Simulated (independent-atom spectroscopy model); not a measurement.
Calculated for a thin film: kinematic factor at the mean atomic weight, Rutherford cross section in the laboratory frame with L'Ecuyer screening, area = atoms × cross section. Energy loss, isotope splitting and nuclear resonances are left out, resolution is ideal, and atoms about as light as the ion give no peak. Conditions: 1 MeV ⁴He ions, scattering angle 150°.

Q: Which composition gives this spectrum?

```csv
energy (keV),relative intensity
626,31.6
796,56.5
878,100.0
```

In this model the signal per atom, relative to the largest, is 0.105 for the peak at 626, 0.376 for the peak at 796, 1.00 for the peak at 878.

A. Zn₃In₂S₆
B. ZnIn₂S₄
C. Zn₂In₂S₇
D. Zn₂In₂S₅

A: A. Assignments: 626 S, 796 Zn, 878 In. Intensity over signal per atom gives S 31.6/0.105 ≈ 300, Zn 56.5/0.376 ≈ 150, In 100.0/1.00 ≈ 100, in the ratio 6 : 3 : 2.
